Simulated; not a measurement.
Crystal: MnRh.

```
CELL_PARAMETERS angstrom
2.77893 0.00000 0.00000
0.00000 2.77893 0.00000
0.00000 0.00000 3.56000
ATOMIC_POSITIONS crystal
Rh 0.50000 0.50000 0.50000
Mn 0.00000 0.00000 0.00000
```

Base run:

* Program: an electronic-structure code
* Functional: r2SCAN
* Potentials or basis: built-in PAW
* Cutoff: 500 eV (not typed: the program's choice for these potentials)
* k mesh: 10 × 10 × 8
* Occupations: fermi-dirac, width 0.05 eV
* Spin: collinear spin, ferromagnetic start
* Starting moments: [0.6, 4.0] μB

Its results: band gap on the k mesh none (metal or under the smearing width); pressure 4.0 GPa; net moment 3.99 μB per cell; site moments Rh +0.15; Mn +3.78 μB.

**Question.** The run is repeated on the same cell with these changes: functional from r2SCAN to PBE; cutoff from 500 eV (not typed: the program's choice for these potentials) to 420 eV (not typed: the program's choice for these potentials); occupations from fermi-dirac, width 0.05 eV to gaussian, width 0.012 eV. What comes out?

**Answer.** Band gap on the k mesh none (metal or under the smearing width); pressure 0.1 GPa; net moment 3.34 μB per cell; site moments Rh +0.07; Mn +3.21 μB.

Caveats: the magnetic or orbital state may not be the lowest (some runs); the PAW data sets come from PBE, with cores solved anew for the run's functional, which leaves a small shift of forces and pressure (some runs).

Wall times with 2 atoms in the input: PBE single point, 15 s; r2SCAN band structure, 39 s. They ran on 2 threads of Intel Xeon at 2.5 GHz (Skylake/Cascade Lake). Launch command: `dft run input.yaml --threads 2 --pin off --max-ram 5632MiB --backend cpu --events-out ev --progress --plain --runs-dir out`. The times give a sense of scale, and aren't a controlled comparison. The hosts were shared, and the program was a development build.
